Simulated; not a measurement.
# SnTePbSe: how the settings move a single-point run

How sensitive is a single-point run of SnTePbSe to its settings? A reference run comes first, then five runs with altered input.

Method: reference: DFT, PBE, plane waves, PAW.

1 further run of the same task is left out (it didn't finish). Runs told in other sessions of the task aren't counted.

## 1. The starting structure

Symmetry: R3m, No. 160, trigonal system. The conventional cell has a = 4.411 Å, b = 4.411 Å, c = 21.584 Å, α = 90.00°, β = 90.00°, γ = 120.00°. Around Sn (site symmetry 3m) lie 3 Se at 3.00 Å and 3 Te at 3.17 Å. Te (site symmetry 3m) is surrounded by 3 Sn at 3.17 Å and 3 Pb at 3.20 Å. Pb (site symmetry 3m) has 3 Se at 3.11 Å and 3 Te at 3.20 Å in its first shell of neighbours. Se (site symmetry 3m) has 3 Sn at 3.00 Å and 3 Pb at 3.11 Å in its first shell of neighbours.

As a file:

```cif
data_structure
_symmetry_space_group_name_H-M 'R3m:H'
_symmetry_Int_Tables_number 160
_cell_length_a 4.4112
_cell_length_b 4.4112
_cell_length_c 21.5844
_cell_angle_alpha 90.000
_cell_angle_beta 90.000
_cell_angle_gamma 120.000
_cell_volume 363.73
loop_
_atom_site_label
_atom_site_type_symbol
_atom_site_symmetry_multiplicity
_atom_site_Wyckoff_symbol
_atom_site_fract_x
_atom_site_fract_y
_atom_site_fract_z
_atom_site_occupancy
Sn1 Sn 3 a 0.33333 0.66667 0.17298 1
Te1 Te 3 a 0.66667 0.33333 0.08543 1
Pb1 Pb 3 a 0.66667 0.33333 0.32863 1
Se1 Se 3 a 0.00000 0.00000 0.24630 1
```

## 2. Reference

Contents of input.yaml:

```yaml
crystal:
  lattice:
    - [2.205593299, 1.2733998849, 7.1947871828]
    - [-2.205593299, 1.2733998849, 7.1947871828]
    - [0.0, -2.5467997698, 7.1947871828]
  atoms:
    - { symbol: Sn, position: [0.4936892785, 0.4936892785, 0.4936892785] }
    - { symbol: Te, position: [0.2479073957, 0.2479073957, 0.2479073957] }
    - { symbol: Pb, position: [0.0047003219, 0.0047003219, 0.0047003219] }
    - { symbol: Se, position: [0.7537030038, 0.7537030038, 0.7537030038] }
kpoints:
  mp_grid: { grid: [6, 6, 6] }
hamiltonian:
  xc: pbe
scf:
  occupations: { method: fixed }
  n_extra_bands: 5
output:
  forces: true
  stress: true
  eigenvalues: true
```

Run with:

```sh
$ dft run input.yaml --threads 4 --pin off --max-ram 4608MiB --backend cpu --events-out ev --progress --plain --runs-dir out
```

Excerpt of the output:

```text
[...]
Basis set: ecut = 420 eV, 2413 PW (Γ), FFT grids on a1−a3, a2−a3, a3, exchange–correlation on 60×60×108 points (8 copies of the dense FFT grid, shifted against one another)
[...]
k-points: 32 of 216 (time reversal used)
[...]
SCF iter   1: F=—  HF=-30381.298756 eV  |F-HF|=—  |Δ(HF+E_count)|=         —  Δρ=1.06e-3  dr2=3.89e-3  ethr=1.77e-3  ⟨swp⟩=5.0  Hψ=3835  notcnv=0  defer=79
preconditioner: auto → Resta (q_TF=auto, 2.426 Å⁻¹)  ε∞=3.4  [insulator: Δε(μ)=0.161 eV  Ē_g=11.940 eV  n_scr=28 (ndim 8)  ℏωp=18.5 eV  f_vac=0.013  ε∞_Penn≈3.4]
SCF iter   2: F=—  HF=-30381.296020 eV  |F-HF|=—  |Δ(HF+E_count)|=   2.74e-3  Δρ=4.74e-4  dr2=2.15e-4  ethr=6.48e-6  ⟨swp⟩=3.0  Hψ=2445  notcnv=0  defer=92
[...]
SCF iter   5: F=—  HF=-30381.296127 eV  |F-HF|=—  |Δ(HF+E_count)|=   6.00e-6  Δρ=2.26e-5  dr2=8.17e-7  ethr=9.72e-9  ⟨swp⟩=2.0  Hψ=2048  notcnv=0  defer=76
SCF iter   6: F=-30381.296128 eV  HF=-30381.296128 eV  |F-HF|=6.00e-8  |Δ(HF+E_count)|=   9.25e-7  Δρ=6.61e-6  dr2=8.05e-8  ethr=1.67e-10  ⟨swp⟩=10.3  Hψ=6803  notcnv=0
[...]
SCF converged after 6 iterations
Free energy (F): -30381.296128 eV
[...]
E sigma→0 (E₀):  -30381.296128 eV
Fermi energy:    9.196688 eV
[...]
  P = ⅓ Tr σ = 1.7148 GPa (17.148 kbar)
[...]
```

Run time: 6.8 s. Hardware: 4 threads of Arm Neoverse N1, shared host; peak memory 0.49 GiB.

## 3. Changed: mp_grid.grid [2, 2, 2]

Changes to input.yaml since step 2:

```diff
@@ -11,3 +11,3 @@
 kpoints:
-  mp_grid: { grid: [6, 6, 6] }
+  mp_grid: { grid: [2, 2, 2] }
 hamiltonian:
```

Run with:

```sh
$ dft run input.yaml --threads 4 --pin off --max-ram 4608MiB --backend cpu --events-out ev --progress --plain --runs-dir out
```

What it wrote, shortened:

```text
Warning: RAYON_NUM_THREADS=4 ignored (pool sized by the plan → 4); use --threads N
[...]
scf.n_extra_bands = 5 over 30 filled bands (N_el = 60.0): the run solves 35 bands
[...]
Pseudopotentials: kind: paw
Pseudopotential: Sn, paw, valence charge 14, recommended cutoff 420 eV (normal), Sn.paw
Pseudopotential: Te, paw, valence charge 16, recommended cutoff 420 eV (normal), Te.paw
Pseudopotential: Pb, paw, valence charge 14, recommended cutoff 420 eV (normal), Pb.paw
Pseudopotential: Se, paw, valence charge 16, recommended cutoff 420 eV (normal), Se.paw
Functional definition: PBE
[...]
Crystal: 4 atoms, lattice volume = 121.244 Å³
Basis set: ecut = 420 eV, 2413 PW (Γ), FFT grids on a1−a3, a2−a3, a3, exchange–correlation on 60×60×108 points (8 copies of the dense FFT grid, shifted against one another)
Bands: 35, of which v1, the nominal top of the filled ones, is band 30 counted from 1 (29 counted from 0)
Symmetry: 6 space group operations
Space group: R3m (ITA 160), of the structure as read, at distance tolerance 4.9e-5 Å
k-points: 4 of 8
[...]
SCF iter   1: F=—  HF=-30380.337699 eV  |F-HF|=—  |Δ(HF+E_count)|=         —  Δρ=6.52e-3  dr2=1.18e-1  ethr=1.77e-3  ⟨swp⟩=5.0  Hψ=481  notcnv=0  defer=7
[...]
SCF iter   9: F=-30380.302497 eV  HF=-30380.302497 eV  |F-HF|=4.57e-9  |Δ(HF+E_count)|=   7.83e-8  Δρ=2.31e-6  dr2=1.07e-8  ethr=1.67e-10  ⟨swp⟩=12.0  Hψ=741  notcnv=0
[...]
SCF converged after 9 iterations
Free energy (F): -30380.302497 eV
[...]
E sigma→0 (E₀):  -30380.302497 eV
Fermi energy:    9.260049 eV
[...]
--- Forces (eV/Å), atoms counted from 1 ---
  atom   1  Sn     0.00000000     0.00000000    -0.75077025
  atom   2  Te     0.00000000    -0.00000000     0.11085419
  atom   3  Pb     0.00000000     0.00000000    -0.22103151
  atom   4  Se     0.00000000     0.00000000     0.86103542
[...]
--- Stress (GPa, compression-positive) ---
        5.354862       0.000000       0.000000
        0.000000       5.354862      -0.000000
        0.000000      -0.000000       0.882897
  P = ⅓ Tr σ = 3.8642 GPa (38.642 kbar)
--- Band table (eV) ---
[...]
```

It took 1.2 s on 4 threads of Arm Neoverse N1, shared host; peak memory 0.43 GiB.

Changing the k-point mesh moves the energy by +248.4 meV/atom, and the pressure goes from 1.7 to 3.9 GPa, the gap on the mesh goes from 0.16 to 0.10 eV and the largest force goes from 0.01 to 0.86 eV/Å. The energy is not variational in the mesh, so the sign tells nothing. A gap read on a mesh depends on which points the mesh holds, and a coarse mesh shifts the density too. Cost: 9 SCF cycles against 6, 1.2 s against 6.8 s.

## 4. Variant: dispersion d3bj

Changes to input.yaml since step 2:

```diff
@@ -14,2 +14,3 @@
   xc: pbe
+  dispersion: d3bj
 scf:
```

Run with:

```sh
$ dft run input.yaml --threads 4 --pin off --max-ram 4608MiB --backend cpu --events-out ev --progress --plain --runs-dir out
```

What it wrote, shortened:

```text
Warning: RAYON_NUM_THREADS=4 ignored (pool sized by the plan → 4); use --threads N
[...]
scf.n_extra_bands = 5 over 30 filled bands (N_el = 60.0): the run solves 35 bands
[...]
[... 6 set-up lines as earlier in the session ...]
[...]
Crystal: 4 atoms, lattice volume = 121.244 Å³
Basis set: ecut = 420 eV, 2413 PW (Γ), FFT grids on a1−a3, a2−a3, a3, exchange–correlation on 60×60×108 points (8 copies of the dense FFT grid, shifted against one another)
Bands: 35, of which v1, the nominal top of the filled ones, is band 30 counted from 1 (29 counted from 0)
[...]
k-points: 32 of 216 (time reversal used)
[...]
SCF iter   1: F=—  HF=-30382.820555 eV  |F-HF|=—  |Δ(HF+E_count)|=         —  Δρ=1.06e-3  dr2=3.89e-3  ethr=1.77e-3  ⟨swp⟩=5.0  Hψ=3835  notcnv=0  defer=79
[...]
SCF iter   6: F=-30382.817927 eV  HF=-30382.817927 eV  |F-HF|=6.00e-8  |Δ(HF+E_count)|=   9.25e-7  Δρ=6.61e-6  dr2=8.05e-8  ethr=1.67e-10  ⟨swp⟩=10.3  Hψ=6803  notcnv=0
[...]
SCF converged after 6 iterations
Free energy (F): -30382.817927 eV
[...]
E sigma→0 (E₀):  -30382.817927 eV
Fermi energy:    9.196688 eV
[...]
--- Forces (eV/Å), atoms counted from 1 ---
  atom   1  Sn     0.00000000    -0.00000000    -0.00502272
  atom   2  Te     0.00000000    -0.00000000    -0.01078395
  atom   3  Pb     0.00000000     0.00000000     0.00433024
  atom   4  Se     0.00000000     0.00000000     0.01149694
[...]
--- Stress (GPa, compression-positive) ---
       -0.368719       0.000000       0.000000
        0.000000      -0.368719      -0.000000
        0.000000      -0.000000      -0.343058
  P = ⅓ Tr σ = -0.3602 GPa (-3.602 kbar)
--- Band table (eV; the first three rows and the last of 32) ---
[...]
```

Run time: 6.8 s. Hardware: 4 threads of Arm Neoverse N1, shared host; peak memory 0.49 GiB.

The energy moves by -380.4 meV/atom, nearly all of it the dispersion term itself (-380.4 meV/atom); that offset belongs to the model and is no gain or loss of stability; the pressure goes from 1.7 to -0.4 GPa.

## 5. Changed: occupations.method cold, occupations.width 0.001

Changes to input.yaml since step 2:

```diff
@@ -15,3 +15,3 @@
 scf:
-  occupations: { method: fixed }
+  occupations: { method: cold, width: 0.001 }
   n_extra_bands: 5
```

Run with:

```sh
$ dft run input.yaml --threads 4 --pin off --max-ram 4608MiB --backend cpu --events-out ev --progress --plain --runs-dir out
```

What it wrote, shortened:

```text
Warning: RAYON_NUM_THREADS=4 ignored (pool sized by the plan → 4); use --threads N
[...]
scf.n_extra_bands = 5 over 30 filled bands (N_el = 60.0): the run solves 35 bands
[...]
[... 6 set-up lines as earlier in the session ...]
[...]
Crystal: 4 atoms, lattice volume = 121.244 Å³
Basis set: ecut = 420 eV, 2413 PW (Γ), FFT grids on a1−a3, a2−a3, a3, exchange–correlation on 60×60×108 points (8 copies of the dense FFT grid, shifted against one another)
Bands: 35, of which v1, the nominal top of the filled ones, is band 30 counted from 1 (29 counted from 0)
[...]
Free energy (F): -30381.296128 eV
[...]
E sigma→0 (E₀):  -30381.296128 eV
Fermi energy:    9.276985 eV
Step filling:    the computed levels leave a gap of 0.1592 eV = 159.2 smearing widths at the electron count; against every level under it full and every level over it empty, smearing changes F+E_penalty+E_count by +0.00e0 meV and its σ→0 estimate by +0.00e0 meV
[...]
--- Forces (eV/Å), atoms counted from 1 ---
  atom   1  Sn     0.00000000    -0.00000000    -0.00503504
  atom   2  Te     0.00000000    -0.00000000    -0.00615451
  atom   3  Pb     0.00000000     0.00000000     0.00365485
  atom   4  Se     0.00000000     0.00000000     0.00754785
[...]
--- Stress (GPa, compression-positive) ---
        1.702998       0.000000       0.000000
        0.000000       1.702998      -0.000000
        0.000000      -0.000000       1.738431
  P = ⅓ Tr σ = 1.7148 GPa (17.148 kbar)
--- Band table (eV; the first three rows and the last of 32) ---
[...]
```

It took 7 s on 4 threads of Arm Neoverse N1, shared host; peak memory 0.49 GiB.

The changed input (smearing) leaves the energy the same to the digits printed.

## 6. Changing settings: ecutwfc 750

Changes to input.yaml since step 2:

```diff
@@ -21 +21,3 @@
   eigenvalues: true
+basis:
+  ecutwfc: 750
```

Run with:

```sh
$ dft run input.yaml --threads 4 --pin off --max-ram 4608MiB --backend cpu --events-out ev --progress --plain --runs-dir out
```

What it wrote, shortened:

```text
Warning: RAYON_NUM_THREADS=4 ignored (pool sized by the plan → 4); use --threads N
[...]
scf.n_extra_bands = 5 over 30 filled bands (N_el = 60.0): the run solves 35 bands
[...]
[... 6 set-up lines as earlier in the session ...]
[...]
Crystal: 4 atoms, lattice volume = 121.244 Å³
Basis set: ecut = 750 eV, 5565 PW (Γ), FFT grids on a1−a3, a2−a3, a3, exchange–correlation on 80×80×144 points (8 copies of the dense FFT grid, shifted against one another)
Bands: 35, of which v1, the nominal top of the filled ones, is band 30 counted from 1 (29 counted from 0)
[...]
k-points: 32 of 216 (time reversal used)
[...]
SCF iter   1: F=—  HF=-30381.301878 eV  |F-HF|=—  |Δ(HF+E_count)|=         —  Δρ=1.06e-3  dr2=3.92e-3  ethr=1.77e-3  ⟨swp⟩=5.3  Hψ=3868  notcnv=0  defer=81
[...]
SCF iter   6: F=-30381.299299 eV  HF=-30381.299299 eV  |F-HF|=6.77e-8  |Δ(HF+E_count)|=   1.24e-6  Δρ=6.57e-6  dr2=7.79e-8  ethr=1.67e-10  ⟨swp⟩=11.2  Hψ=7102  notcnv=0
[...]
SCF converged after 6 iterations
Free energy (F): -30381.299299 eV
[...]
E sigma→0 (E₀):  -30381.299299 eV
Fermi energy:    9.196540 eV
[...]
--- Forces (eV/Å), atoms counted from 1 ---
  atom   1  Sn     0.00000000    -0.00000000    -0.00512003
  atom   2  Te     0.00000000    -0.00000000    -0.00659181
  atom   3  Pb    -0.00000000     0.00000000     0.00360504
  atom   4  Se     0.00000000     0.00000000     0.00810038
[...]
--- Stress (GPa, compression-positive) ---
        1.699153       0.000000       0.000000
        0.000000       1.699153      -0.000000
        0.000000      -0.000000       1.734815
  P = ⅓ Tr σ = 1.7110 GPa (17.110 kbar)
--- Band table (eV; the first three rows and the last of 32) ---
[...]
```

Run time: 13 s. Hardware: 4 threads of Arm Neoverse N1, shared host; peak memory 0.74 GiB.

Changing the cutoff moves the energy by -0.8 meV/atom. More plane waves (750 against 420 eV) lower the energy, so the reference carries at least that much basis error. Cost: 13 s against 6.8 s.

## 7. Variant: ecutwfc 900

Changes to input.yaml since step 2:

```diff
@@ -21 +21,3 @@
   eigenvalues: true
+basis:
+  ecutwfc: 900
```

Run with:

```sh
$ dft run input.yaml --threads 4 --pin off --max-ram 4608MiB --backend cpu --events-out ev --progress --plain --runs-dir out
```

What it wrote, shortened:

```text
Warning: RAYON_NUM_THREADS=4 ignored (pool sized by the plan → 4); use --threads N
[...]
scf.n_extra_bands = 5 over 30 filled bands (N_el = 60.0): the run solves 35 bands
[...]
[... 6 set-up lines as earlier in the session ...]
[...]
Crystal: 4 atoms, lattice volume = 121.244 Å³
Basis set: ecut = 900 eV, 7439 PW (Γ), FFT grids on a1−a3, a2−a3, a3, exchange–correlation on 90×90×150 points (8 copies of the dense FFT grid, shifted against one another)
Bands: 35, of which v1, the nominal top of the filled ones, is band 30 counted from 1 (29 counted from 0)
[...]
k-points: 32 of 216 (time reversal used)
[...]
SCF iter   1: F=—  HF=-30381.302027 eV  |F-HF|=—  |Δ(HF+E_count)|=         —  Δρ=1.06e-3  dr2=3.93e-3  ethr=1.77e-3  ⟨swp⟩=5.4  Hψ=3900  notcnv=0  defer=81
[...]
SCF iter   6: F=-30381.299397 eV  HF=-30381.299397 eV  |F-HF|=7.51e-8  |Δ(HF+E_count)|=   1.48e-6  Δρ=6.59e-6  dr2=7.84e-8  ethr=1.67e-10  ⟨swp⟩=11.1  Hψ=7236  notcnv=0
[...]
SCF converged after 6 iterations
Free energy (F): -30381.299397 eV
[...]
E sigma→0 (E₀):  -30381.299397 eV
Fermi energy:    9.196513 eV
[...]
--- Forces (eV/Å), atoms counted from 1 ---
  atom   1  Sn     0.00000000    -0.00000000    -0.00510242
  atom   2  Te     0.00000000    -0.00000000    -0.00659649
  atom   3  Pb    -0.00000000     0.00000000     0.00357663
  atom   4  Se     0.00000000     0.00000000     0.00810439
[...]
--- Stress (GPa, compression-positive) ---
        1.699064       0.000000      -0.000000
        0.000000       1.699064      -0.000000
        0.000000      -0.000000       1.734693
  P = ⅓ Tr σ = 1.7109 GPa (17.109 kbar)
--- Band table (eV; the first three rows and the last of 32) ---
[...]
```

Wall time 16 s (4 threads of Arm Neoverse N1, shared host); peak memory 0.88 GiB.

Changing the cutoff moves the energy by -0.8 meV/atom. More plane waves (900 against 420 eV) lower the energy, so the reference carries at least that much basis error. Cost: 16 s against 6.8 s.

## 8. Comparison

| run | ending | energy change | pressure (GPa) | gap (eV) | force (eV/Å) | cycles | time |
| --- | --- | --- | --- | --- | --- | --- | --- |
| reference | converged | 0 | 1.7 | 0.16 | 0.01 | 6 | 6.8 s |
| 1: mp_grid.grid [2, 2, 2] | converged | +248.4 meV/atom | 3.9 | 0.10 | 0.86 | 9 | 1.2 s |
| 2: dispersion d3bj | converged | -380.4 meV/atom (offset of the dispersion model) | -0.4 | 0.16 | 0.01 | 6 | 6.8 s |
| 3: occupations.method cold, occupations.width 0.001 | converged | 0.0 meV/atom (σ→0) | 1.7 | 0.16 | 0.01 | 6 | 7 s |
| 4: ecutwfc 750 | converged | -0.8 meV/atom | 1.7 | 0.16 | 0.01 | 6 | 13 s |
| 5: ecutwfc 900 | converged | -0.8 meV/atom | 1.7 | 0.16 | 0.01 | 6 | 16 s |

Residual by cycle in the longest SCF loop of each run; runs are numbered as in the table. The quantity is the density residual dr2, in eV.

| cycle | reference | run 1 | run 2 | run 3 | run 4 | run 5 |
| --- | --- | --- | --- | --- | --- | --- |
| 1 | 0.00389 | 0.118 | 0.00389 | 0.00395 | 0.00392 | 0.00393 |
| 2 | 2.1e-4 | 0.0172 | 2.1e-4 | 2.2e-4 | 2.2e-4 | 2.2e-4 |
| 3 | 6.0e-5 | 0.00239 | 6.0e-5 | 6.2e-5 | 6.0e-5 | 6.1e-5 |
| 4 | 5.8e-6 | 4.7e-4 | 5.8e-6 | 6.7e-6 | 9.4e-6 | 1.2e-5 |
| 5 | 8.2e-7 | 3.7e-5 | 8.2e-7 | 8.8e-7 | 1.0e-6 | 1.2e-6 |
| 6 | 8.0e-8 | 5.9e-6 | 8.0e-8 | 7.7e-8 | 7.8e-8 | 7.8e-8 |
| 7 | - | 1.0e-6 | - | - | - | - |
| 8 | - | 1.3e-7 | - | - | - | - |
| 9 | - | 1.1e-8 | - | - | - | - |

What this shows: Of the variants the dearest is «ecutwfc 900» (16 s), the cheapest «mp_grid.grid [2, 2, 2]» (1.2 s), on a shared host. The gap of the reference lacks spin-orbit coupling, though the cell holds Te and Pb.
